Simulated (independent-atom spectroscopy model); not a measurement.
**BaAl₂Si₂O₈: ion backscattering**

Material: BaAl₂Si₂O₈, density 3.165 g/cm³ (from a DFT-relaxed cell). Simulated ion backscattering from a thin film (Rutherford cross sections with L'Ecuyer screening, mean atomic weights, no energy loss or resonances); ideal resolution, and atoms about as light as the ion give no peak.

Input settings:

```yaml
task: "rbs"
elements: ["Ba", "Al", "Si", "O"]
counts: [1, 2, 2, 8]
density: 3.165   # g/cm^3
ion: "He"
ion_energy: 2.0   # MeV
scattering_angle: 170   # deg
```

Conditions: 2 MeV ⁴He ions, scattering angle 170°.

| energy (keV) | assignment | relative intensity | kinematic factor | cross section (b/sr) |
| --- | --- | --- | --- | --- |
| 725 | O | 14.5 | 0.3625 | 0.0741 |
| 1105 | Al | 10.4 | 0.5525 | 0.212 |
| 1131 | Si | 12.1 | 0.5657 | 0.247 |
| 1781 | Ba | 100.0 | 0.8907 | 4.08 |

Q: How do the shares of the listed intensity compare with the atomic fractions?

A: Ba: 72.9 % of the intensity, 7.7 % of the atoms; O: 10.6 % of the intensity, 61.5 % of the atoms; Si: 8.8 % of the intensity, 15.4 % of the atoms; Al: 7.6 % of the intensity, 15.4 % of the atoms. The Rutherford cross section grows roughly as Z².
